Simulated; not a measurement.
## What is wrong with this input? (CoSn2)

The input below was meant for crystalline CoSn2, with PBE, plane waves and PAW.

```yaml
crystal:
  lattice:
    - [-3.1825, 3.1825, 2.7285]
    - [3.1825, -3.1825, 2.7285]
    - [3.1825, 3.1825, -2.7285]
  atoms:
    - { symbol: Co, position: [0.25, 0.25, 0.0] }
    - { symbol: Co, position: [0.75, 0.75, 0.0] }
    - { symbol: Sn, position: [0.658, 0.158, 0.816] }
    - { symbol: Sn, position: [0.158, 0.342, 0.5] }
    - { symbol: Sn, position: [0.342, 0.842, 0.184] }
    - { symbol: Sn, position: [0.842, 0.658, 0.5] }
basis:
  ecutwfc: 420
kpoints:
  mp_grid: { grid: [8, 8, 8] }
hamiltonian:
  xc: optb88
scf:
  occupations: { method: gaussian, width: 0.1 }
output:
  forces: true
  stress: true
  eigenvalues: true
```

Command:

```bash
dft run input.yaml --threads 1 --pin off --max-ram 2560MiB --backend cpu --events-out ev --progress --plain --runs-dir out
```

From the log:

```text
Error: YAML parse error: error: line 18 column 7: hamiltonian.xc: unknown variant `optb88`, expected one of `lda`, `lda-pw`, `pw92`, `pbe`, `pbesol`, `rpbe`, `revpbe`, `blyp`, `pbe0`, `revpbe0`, `b3lyp`, `b3lyp5`, `hse06`, `wpbeh`, `hiss`, `lc_wpbe`, `cam_b3lyp`, `hf`, `r2scan`, `r2scanh`, `r2scan0`, `r2scan50`
  --> <input>:18:7
   |
16 |   mp_grid: { grid: [8, 8, 8] }
17 | hamiltonian:
18 |   xc: optb88
   |       ^ hamiltonian.xc: unknown variant `optb88`, expected one of `lda`, `lda-pw`, `pw92`, `pbe`, `pbesol`, `rpbe`, `revpbe`, `blyp`, `pbe0`, `revpbe0`, `b3lyp`, `b3lyp5`, `hse06`, `wpbeh`, `hiss`, `lc_wpbe`, `cam_b3lyp`, `hf`, `r2scan`, `r2scanh`, `r2scan0`, `r2scan50`
19 | scf:
20 |   occupations: { method: gaussian, width: 0.1 }
   |
```

**Question.** Which fault does the input hold?
A. Spin-orbit coupling without non-collinear spin
B. A functional's name that the program doesn't know
C. Plain mixing at a large step in a long cell
D. An unconverged density accepted at the iteration limit
E. A relaxation cut at too few steps

**Answer.** B. The name isn't in the program's list. The cure is a listed name.

The change to the input:

```diff
 hamiltonian:
-  xc: optb88
+  xc: pbe
```

The mended run converges, with a pressure of 1.00 GPa, a largest force of 0.855 eV/Å, no gap.

The mended run took 12 s on 1 thread of Intel(R) Xeon(R) 6975P-C (Granite Rapids), with other jobs on the host, peak memory 0.56 GiB.